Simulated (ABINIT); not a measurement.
# SnSe2 (P-3m1) in ABINIT: settings compared

Aim: see how the results for SnSe2 move with the level of theory and the settings. Levels: RPBE, LDA-PZ, WC, HCTH407. Tasks: band structure.

All numbers are computed with ABINIT 10.8.3 (patched build); they aren't measurements. Logs are shortened: lines on timing, memory, paths and dates and some standing lists are left out, and cuts for length are marked. The log counts tension as positive stress, the text compression.

**1. Starting point**

It takes space group P-3m1 (No. 164, trigonal). The conventional cell has a = 3.811 Å, b = 3.811 Å, c = 6.136 Å, α = 90.00°, β = 90.00°, γ = 120.00°. Around Sn (site symmetry -3m) lie 6 Se at 2.68 Å. Around Se (site symmetry 3m) lie 3 Sn at 2.68 Å.

**2. Band structure, RPBE**

Contents of run.abi:

```
ndtset 2

pp_dirpath "./"
pseudos "Sn.GGA_PBE-JTH.xml, Se.GGA_PBE-JTH.xml"

acell 3*1.0
rprim
     7.2017462609     0.0000000000     0.0000000000
    -3.6008731305     6.2368952135     0.0000000000
     0.0000000000     0.0000000000    11.5953595007
ntypat 2
znucl 50 34
natom 3
typat 1 2 2
xcart
     0.0000000000     0.0000000000     0.0000000000
     1.9055000002     1.1001409378     4.6081360000
    -0.0000000002     2.2002818760     1.5278640000 Angstrom

ecut 408.170794 eV
pawecutdg 30.0

ixc 15

occopt 3
tsmear 0.05 eV

nstep 100

iomode 3
prtwf 0
prteig 0
prtebands 0
prtden1 1

kptopt1 1
ngkpt1 8 8 5
nshiftk1 1
shiftk1 0.0 0.0 0.0
nband1 17
tolvrs1 1.0e-9

iscf2 -2
getden2 1
nband2 21
nbdbuf2 2
tolwfr2 1.0e-12
kptopt2 -7
ndivsm2 6
prteig2 1
prtvol2 -3
kptbounds2
     0.0000000000     0.0000000000     0.0000000000
     0.5000000000     0.0000000000     0.0000000000
     0.3333333333     0.3333333333     0.0000000000
     0.0000000000     0.0000000000     0.0000000000
     0.0000000000     0.0000000000     0.5000000000
     0.5000000000     0.0000000000     0.5000000000
     0.3333333333     0.3333333333     0.5000000000
     0.0000000000     0.0000000000     0.5000000000
```

Potentials or basis: JTH PAW PBE v2.0.

On the command line:

```console
$ abinit run.abi > log 2>&1
```

run.abo:

```text
.Version 10.8.3 of ABINIT
 DATASET    1 : space group P-3 m 1 (#164); Bravais hP (primitive hexag.)
================================================================================
 Values of the parameters that define the memory need for DATASET  1.
     intxc =       0    ionmov =       0      iscf =      17    lmnmax =      18
     lnmax =       6     mgfft =      45  mpssoang =       3    mqgrid =    3001
     natom =       3  nloc_mem =       2    nspden =       1   nspinor =       1
    nsppol =       1      nsym =      12    n1xccc =       1    ntypat =       2
    occopt =       3   xclevel =       2
       mpw =        1460          nfft =       32805          nkpt =          40
 PAW method is used; the additional fine FFT grid is defined by:
   mgfftf=        60    nfftf =     77760
================================================================================
================================================================================

 DATASET    2 : space group P-3 m 1 (#164); Bravais hP (primitive hexag.)
================================================================================
 Values of the parameters that define the memory need for DATASET  2.
     intxc =       0    ionmov =       0      iscf =      -2    lmnmax =      18
     lnmax =       6     mgfft =      45  mpssoang =       3    mqgrid =    3001
     natom =       3  nloc_mem =       2    nspden =       1   nspinor =       1
    nsppol =       1      nsym =      12    n1xccc =       1    ntypat =       2
    occopt =       3   xclevel =       2
       mpw =        1466          nfft =       32805          nkpt =          67
 PAW method is used; the additional fine FFT grid is defined by:
   mgfftf=        60    nfftf =     77760
================================================================================
================================================================================

--------------------------------------------------------------------------------
------------- Echo of variables that govern the present computation ------------
--------------------------------------------------------------------------------
 -outvars: echo values of preprocessed input variables --------
            acell      1.0000000000E+00  1.0000000000E+00  1.0000000000E+00 Bohr
              amu      1.18710000E+02  7.89600000E+01
             ecut      1.50000000E+01 Hartree
           getden1          0
           getden2          1
             iscf1         17
             iscf2         -2
              ixc          15
           jdtset        1    2
           kptopt1          1
           kptopt2         -7
         kptrlatt        8    0    0      0    8    0      0    0    5
          kptrlen1     5.76139701E+01
          kptrlen2     3.00000000E+01
            natom           3
            nband1         17
            nband2         21
           nbdbuf1          0
           nbdbuf2          2
           ndtset           2
           ndivsm1          0
           ndivsm2          6
            ngfft          27      27      45
          ngfftdg          36      36      60
             nkpt1         40
             nkpt2         67
            nstep         100
             nsym          12
           ntypat           2
           occopt           3
        pawecutdg      3.00000000E+01 Hartree
         pawxcdev           0
        prtebands           0
           prteig1          0
           prteig2          1
           prtvol1          0
           prtvol2         -3
            prtwf           0
            rprim      7.2017462609E+00  0.0000000000E+00  0.0000000000E+00
                      -3.6008731305E+00  6.2368952135E+00  0.0000000000E+00
                       0.0000000000E+00  0.0000000000E+00  1.1595359501E+01
           shiftk1     0.00000000E+00  0.00000000E+00  0.00000000E+00
           shiftk2     5.00000000E-01  5.00000000E-01  5.00000000E-01
          spgroup         164
           tolvrs1     1.00000000E-09
           tolvrs2     0.00000000E+00
           tolwfr1     0.00000000E+00
           tolwfr2     1.00000000E-12
           tsmear      1.83746611E-03 Hartree
            typat      1  2  2
           useylm           1
           xangst      0.0000000000E+00  0.0000000000E+00  0.0000000000E+00
[... 268 lines left out ...]
 -7.1058E-01 -7.1058E-01 -7.0956E-01 -7.0882E-01 -7.0882E-01 -4.4130E-01
 -3.7627E-01 -1.4931E-01  4.6084E-02  4.6084E-02  5.7454E-02  5.7454E-02
  7.1156E-02  1.1642E-01  1.8353E-01  2.4460E-01  2.4460E-01  3.7477E-01
  4.0256E-01  4.0256E-01  4.3267E-01
 Non-SCF case, kpt    2 (  0.04545  0.00000  0.00000), residuals and eigenvalues=
  7.28E-13  6.37E-13  6.74E-13  7.78E-13  6.77E-13  4.11E-13  5.15E-13  4.56E-13
  1.50E-13  2.59E-13  6.09E-13  2.04E-13  5.97E-13  6.95E-13  2.63E-13  7.80E-13
[... 511 lines left out ...]
  7.50E-13  5.05E-13  4.58E-13  1.41E-13  2.22E-13  3.91E-13  9.35E-13  7.23E-13
  2.58E-13  5.35E-13  5.30E-13  7.44E-13  5.35E-09
 -7.1062E-01 -7.1055E-01 -7.0954E-01 -7.0885E-01 -7.0883E-01 -4.3436E-01
 -3.8798E-01 -1.1648E-01 -1.4044E-03  3.7942E-02  4.0173E-02  5.8691E-02
  6.3094E-02  1.6494E-01  1.8866E-01  2.3671E-01  2.3705E-01  3.7013E-01
  3.7773E-01  3.8436E-01  4.2172E-01
 Non-SCF case, kpt   67 (  0.00000  0.00000  0.50000), residuals and eigenvalues=
  6.26E-13  2.48E-13  2.95E-13  5.40E-13  8.17E-13  5.23E-13  5.45E-13  3.52E-13
  5.50E-13  1.96E-13  1.20E-13  4.11E-13  8.14E-13  3.74E-13  2.18E-13  8.97E-13
  6.82E-13  1.79E-13  4.16E-13  1.04E-11  1.01E-08
 -7.1058E-01 -7.1058E-01 -7.0956E-01 -7.0883E-01 -7.0883E-01 -4.3508E-01
 -3.8853E-01 -1.1573E-01 -1.7787E-03  4.2803E-02  4.2803E-02  6.3007E-02
  6.3007E-02  1.6412E-01  1.8291E-01  2.3463E-01  2.3463E-01  3.7652E-01
  3.8246E-01  3.8246E-01  4.1017E-01

--- !ResultsGS
iteration_state: {dtset: 2, }
comment   : Summary of ground state results
lattice_vectors:
- [  7.2017463,   0.0000000,   0.0000000, ]
- [ -3.6008731,   6.2368952,   0.0000000, ]
- [  0.0000000,   0.0000000,  11.5953595, ]
lattice_lengths: [   7.20175,    7.20175,   11.59536, ]
lattice_angles: [ 90.000,  90.000, 120.000, ] # degrees, (23, 13, 12)
lattice_volume:   5.2082339E+02
convergence: {deltae:  0.000E+00, res2:  0.000E+00, residm:  9.993E-13, diffor:  0.000E+00, }
etotal    :  -8.87747837E+01
entropy   :   0.00000000E+00
fermie    :   8.83500094E-02
cartesian_stress_tensor: null
pressure_GPa: null
xred      :
- [  0.0000E+00,   0.0000E+00,   0.0000E+00, Sn]
- [  6.6667E-01,   3.3333E-01,   7.5100E-01, Se]
- [  3.3333E-01,   6.6667E-01,   2.4900E-01, Se]
cartesian_forces: null
force_length_stats: {min: null, max: null, mean: null, }
...

 Integrated electronic density in atomic spheres:
 ------------------------------------------------
 Atom  Sphere_radius  Integrated_density
    1        2.51086         11.91063922
    2        2.21132          3.95525780
    3        2.21132          3.95525780

================================================================================

 ----iterations are completed or convergence reached----

 Mean square residual over all n,k,spin=   56.268E-14; max=  99.926E-14
 reduced coordinates (array xred) for    3 atoms
       0.000000000000      0.000000000000      0.000000000000
       0.666666666667      0.333333333333      0.751000000170
       0.333333333333      0.666666666667      0.248999999830

 cartesian coordinates (angstrom) at end:
    1      0.00000000000000     0.00000000000000     0.00000000000000
    2      1.90549999868555     1.10014093717839     4.60813599791765
    3     -0.00000000001764     2.20028187435677     1.52786399791765
 length scales=  1.000000000000  1.000000000000  1.000000000000 bohr
              =  0.529177210544  0.529177210544  0.529177210544 angstroms
 Eigenvalues (hartree) for nkpt=  67  k points:
 kpt#   1, nband= 21, wtk=  1.00000, kpt=  0.0000  0.0000  0.0000 (reduced coord)
  -0.71058   -0.71058   -0.70956   -0.70882   -0.70882   -0.44130   -0.37627   -0.14931
   0.04608    0.04608    0.05745    0.05745    0.07116    0.11642    0.18353    0.24460
   0.24460    0.37477    0.40256    0.40256    0.43267
 kpt#   2, nband= 21, wtk=  1.00000, kpt=  0.0455  0.0000  0.0000 (reduced coord)
  -0.71062   -0.71055   -0.70954   -0.70884   -0.70882   -0.44054   -0.37575   -0.14913
   0.03452    0.04139    0.05407    0.06046    0.07176    0.12450    0.18911    0.24162
   0.24628    0.37784    0.39200    0.40367    0.43249
 kpt#   3, nband= 21, wtk=  1.00000, kpt=  0.0909  0.0000  0.0000 (reduced coord)
  -0.71072   -0.71046   -0.70947   -0.70890   -0.70881   -0.43826   -0.37425   -0.14873
   0.01253    0.03259    0.04244    0.06442    0.07202    0.14087    0.20171    0.23646
   0.25098    0.37179    0.38494    0.40650    0.42638
 kpt#   4, nband= 21, wtk=  1.00000, kpt=  0.1364  0.0000  0.0000 (reduced coord)
  -0.71090   -0.71033   -0.70937   -0.70898   -0.70879   -0.43450   -0.37187   -0.14848
  -0.01118    0.02275    0.02673    0.06687    0.07121    0.15491    0.20967    0.24152
   0.25769    0.35273    0.38548    0.41010    0.42091
 kpt#   5, nband= 21, wtk=  1.00000, kpt=  0.1818  0.0000  0.0000 (reduced coord)
[... 237 lines left out ...]
  -0.00277    0.01277    0.01775    0.04506    0.05866    0.16361    0.21419    0.25662
   0.25888    0.33561    0.37949    0.39970    0.42896
 kpt#  65, nband= 21, wtk=  1.00000, kpt=  0.0513  0.0513  0.5000 (reduced coord)
  -0.71071   -0.71047   -0.70948   -0.70891   -0.70882   -0.43221   -0.38635   -0.11884
  -0.00074    0.02651    0.03071    0.05110    0.06193    0.16544    0.20146    0.24400
   0.24498    0.35174    0.37958    0.39026    0.43273
 kpt#  66, nband= 21, wtk=  1.00000, kpt=  0.0256  0.0256  0.5000 (reduced coord)
  -0.71062   -0.71055   -0.70954   -0.70885   -0.70883   -0.43436   -0.38798   -0.11648
  -0.00140    0.03794    0.04017    0.05869    0.06309    0.16494    0.18866    0.23671
   0.23705    0.37013    0.37773    0.38436    0.42172
 kpt#  67, nband= 21, wtk=  1.00000, kpt=  0.0000  0.0000  0.5000 (reduced coord)
  -0.71058   -0.71058   -0.70956   -0.70883   -0.70883   -0.43508   -0.38853   -0.11573
  -0.00178    0.04280    0.04280    0.06301    0.06301    0.16412    0.18291    0.23463
   0.23463    0.37652    0.38246    0.38246    0.41017

== END DATASET(S) ==============================================================
================================================================================

 -outvars: echo values of variables after computation  --------
            acell      1.0000000000E+00  1.0000000000E+00  1.0000000000E+00 Bohr
           etotal1    -8.8774783702E+01
            fcart1    -0.0000000000E+00 -0.0000000000E+00 -0.0000000000E+00
                       2.2433269312E-28 -4.3172846919E-29 -1.6234919018E-02
                      -2.2433269312E-28  4.3172846919E-29  1.6234919018E-02
            rprim      7.2017462609E+00  0.0000000000E+00  0.0000000000E+00
                      -3.6008731305E+00  6.2368952135E+00  0.0000000000E+00
                       0.0000000000E+00  0.0000000000E+00  1.1595359501E+01
           strten1    -2.2306796471E-04 -2.2306796458E-04 -2.7814757980E-04
                       0.0000000000E+00  0.0000000000E+00  6.5915441279E-14
           xangst      0.0000000000E+00  0.0000000000E+00  0.0000000000E+00
                       1.9054999987E+00  1.1001409372E+00  4.6081359979E+00
                      -1.7639077327E-11  2.2002818744E+00  1.5278639979E+00
             xred      0.0000000000E+00  0.0000000000E+00  0.0000000000E+00
                       6.6666666667E-01  3.3333333333E-01  7.5100000017E-01
                       3.3333333333E-01  6.6666666667E-01  2.4899999983E-01
 Calculation completed.
```

Wall time 90 s (1 thread of Arm Neoverse V1, shared host); peak memory 0.13 GiB.

What came out:

| Quantity | Value |
| --- | --- |
| Free energy | -2415.6849 eV |
| Largest force | 0.835 eV/Å |
| Band gap on the k mesh | 0.88 eV, indirect (least direct gap 1.23 eV) |
| Valence electrons inside the program's atomic spheres | Sn 11.91; Se 3.96 |

Forces in eV/Å, atoms in the order of the input:
```
Sn   0.000  0.000  0.000
Se   0.000  0.000 -0.835
Se   0.000  0.000  0.835
```

Levels at the corners of the path, in eV from the valence-band top:
| point | band 9 | band 10 | band 11 | band 12 | band 13 | band 14 | band 15 | band 16 | band 17 | band 18 |
| --- | --- | --- | --- | --- | --- | --- | --- | --- | --- | --- |
| Γ | -0.73 | -0.73 | -0.42 | -0.42 | -0.05 | 1.18 | 3.01 | 4.67 | 4.67 | 8.21 |
| M | -4.49 | -2.92 | -2.70 | -1.19 | -0.33 | 1.18 | 3.87 | 5.52 | 5.53 | 7.29 |
| K | -3.72 | -3.72 | -3.36 | -1.53 | -1.53 | 1.47 | 6.69 | 6.69 | 7.24 | 7.53 |
| Γ | -0.73 | -0.73 | -0.42 | -0.42 | -0.05 | 1.18 | 3.01 | 4.67 | 4.67 | 8.21 |
| A | -2.03 | -0.82 | -0.82 | -0.27 | -0.27 | 2.48 | 2.99 | 4.40 | 4.40 | 8.26 |
| L | -4.92 | -2.54 | -2.02 | -0.85 | -0.72 | 0.90 | 4.34 | 4.91 | 5.88 | 6.38 |
| H | -4.21 | -4.21 | -3.72 | -0.40 | -0.40 | 2.56 | 4.81 | 4.81 | 6.32 | 8.41 |
| A | -2.03 | -0.82 | -0.82 | -0.27 | -0.27 | 2.48 | 2.99 | 4.40 | 4.40 | 8.26 |

Caveat: the cutoff is too short for stress, so the log's stress isn't used; the PAW data sets were made with another functional, which shifts forces and pressure a little; spin-orbit coupling is left out, which moves the levels of the heavy elements; an odd mesh through Γ misses points on the zone boundary, where band edges often lie; this functional lacks dispersion, which binds the layers, so the pressure and a relaxed spacing across them are unreliable.

(Part 1 of 3 ends here.)
